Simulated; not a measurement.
LiBH4: what a change does to the field gradients

Base: an entry of the Crystallography Open Database (COD), its atoms then relaxed with PBE in this cell.

```
CELL_PARAMETERS angstrom
6.44940 0.00000 0.00000
0.00000 2.65350 2.64595
0.00000 -2.65350 2.64595
ATOMIC_POSITIONS crystal
Li 0.00000 0.99834 0.99834
Li 0.50000 0.99834 0.99834
B 0.25000 0.48443 0.01743
B 0.75000 0.01743 0.48443
H 0.25000 0.75377 0.19559
H 0.75000 0.19559 0.75377
H 0.09661 0.47145 0.82556
H 0.90339 0.82556 0.47145
H 0.40339 0.47145 0.82556
H 0.59661 0.82556 0.47145
H 0.25000 0.25076 0.23973
H 0.75000 0.23973 0.25076
```

Atoms are numbered from 1 in the order listed; like atoms form one site, named after its first atom.

Computed with an electronic-structure code: DFT, PBE, plane waves and PAW (field gradients read without the response of the frozen cores, which leaves them typically 4 to 6 % off), scalar-relativistic, 420 eV cutoff, Γ-centred 5×7×7 k-points, Fermi–Dirac smearing 0.02 eV.

Gradients in 10²¹ V/m²:

| site | atoms | V_zz base | η base | V_zz variant | η variant |
| --- | --- | --- | --- | --- | --- |
| Li1 | 1 | -0.035 | 0.16 | -0.020 | 0.70 |
| Li2 | 2 | -0.035 | 0.16 | -0.051 | 0.00 |
| B | 3, 4 | 0.26 | 0.73 | 0.27 | 0.75 |
| H5 | 5, 6 | 1.83 | 0.12 | 1.83 | 0.12 |
| H7 | 7, 8 | 1.70 | 0.14 | 1.60 | 0.16 |
| H9 | 9, 10 | 1.70 | 0.14 | 1.80 | 0.13 |
| H11 | 11, 12 | 1.82 | 0.07 | 1.82 | 0.07 |

Q: Which change was made?
A. xy engineering shear strain of +2 %, ions at fixed fractional positions
B. xy engineering shear strain of -3 %, ions at fixed fractional positions
C. volume scaled by 1.01, ions at fixed fractional positions
D. volume scaled by 0.95, ions at fixed fractional positions

A: B. It leaves 7 symmetry-distinct sites where the base has 5; another option leaves as many, so the size and sign of the changes have to decide. The largest change of V_zz is on H9, from 1.70 to 1.80. In per cent, |V_zz| changes by -6 to +6 on H (all sites that start above 0.5).

The lattice is static: at room temperature BH₄ may turn and average the couplings of its hydrogen.

Cost: 5 timed runs behind this (inputs of 12 atoms) needed 5.1 to 13 s of wall time each (median 8 s), on one thread of Intel Xeon 6975P-C (Granite Rapids). Launch command: `dft run input.yaml --threads 1 --pin off --max-ram 3072MiB --backend cpu --events-out ev --progress --plain --runs-dir out`. The hosts were shared, and the program was a development build.
